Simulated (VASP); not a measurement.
CuPd (Skaergaardite):

```xyz
2
Lattice="2.9880 0.0000 0.0000 0.0000 2.9880 0.0000 0.0000 0.0000 2.9880" Properties=species:S:1:pos:R:3 pbc="T T T"
Cu    0.0000    0.0000    0.0000
Pd    1.4940    1.4940    1.4940
```

- Program: VASP 6.6.1
- Task: relaxation of cell and atoms
- Functional: PBE
- Dispersion: D3(BJ)
- Potentials or basis: VASP PAW PBE potentials, release 64 (Cu, Pd)
- Cutoff: 600 eV
- k mesh: 12 × 12 × 12
- Occupations: methfessel-paxton, width 0.1 eV
- Spin: no spin polarisation

At the start: pressure -3.5 GPa; volume 13.34 Å³/atom.

Q: Where does the relaxation end?

A: Over 4 steps the energy falls by 2.8 meV/atom and the volume is 13.09 Å³/atom (-1.9 %); space group Pm-3m (No. 221, to 0.05 Å).

The path:
| step | energy change (eV) | largest force (eV/Å) | pressure (GPa) | volume (Å³) |
| --- | --- | --- | --- | --- |
| 1 | 0.0000 | 0.0000 | -3.51 | 26.68 |
| 2 | 0.0019 | 0.0000 | 4.25 | 25.57 |
| 3 | -0.0057 | 0.0000 | 0.16 | 26.16 |
| 4 | -0.0057 | 0.0000 | -0.12 | 26.18 |

Final structure:
```xyz
2
Lattice="2.9693 0.0000 0.0000 0.0000 2.9693 0.0000 0.0000 0.0000 2.9693" Properties=species:S:1:pos:R:3 pbc="T T T"
Cu    0.0000    0.0000    0.0000
Pd    1.4847    1.4847    1.4847
```

Caveat: pairwise dispersion overbinds metals, which lowers pressure and volume.

Timing: the PBE+D3(BJ) cell relaxation behind this (2 atoms in its input) took 26 s of wall time on one MPI rank of Intel Xeon 6975P-C (Granite Rapids). The command was `mpirun -np 1 vasp_std > vasp.out`. The host was shared with other jobs, which can slow a run.
